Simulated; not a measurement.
Crystal: YbSi2.

```
Yb Si
1.0
     3.77100    0.00000    0.00000
    -1.88550    3.26578    0.00000
     0.00000    0.00000    4.09800
Yb Si
1 2
Direct
  0.00000 0.00000 0.00000
  0.66667 0.33333 0.50000
  0.33333 0.66667 0.50000
```

Base run:

| Property | Result |
| --- | --- |
| Program | unnamed code |
| Functional | PBEsol |
| Potentials or basis | built-in PAW |
| Cutoff | 420 eV (not typed: the program's choice for these potentials) |
| k mesh | 8 × 8 × 7 |
| Occupations | fermi-dirac, width 0.05 eV |
| Spin | collinear spin, ferromagnetic start |
| Starting moments | [1.0, 0.0, 0.0] μB |
| Hubbard terms | Yb f U = 3 eV |

Its results: band gap on the k mesh none (metal or under the smearing width); pressure 12.6 GPa; net moment 0.00 μB per cell.

Problem. The run is repeated on the same cell with these changes: hubbard terms from Yb f U = 3 eV to Yb f U = 4 eV. What comes out?

Solution. Band gap on the k mesh none (metal or under the smearing width); pressure 13.1 GPa; net moment 0.00 μB per cell.

Caveats: the magnetic or orbital state may not be the lowest; spin-orbit coupling is left out, which moves the levels of the heavy elements; the PAW data sets come from PBE, with cores solved anew for the run's functional, which leaves a small shift of forces and pressure.

Of two timed runs behind this (inputs of 3 atoms), the shorter needed 2.5 min of wall time and the longer 2.6 min, on 2 threads of Intel Xeon at 2.5 GHz (Skylake/Cascade Lake). Launch command: `dft run input.yaml --threads 2 --pin off --max-ram 5632MiB --backend cpu --events-out ev --progress --plain --runs-dir out`. The hosts were shared, so the times are rough. The program was a development build.
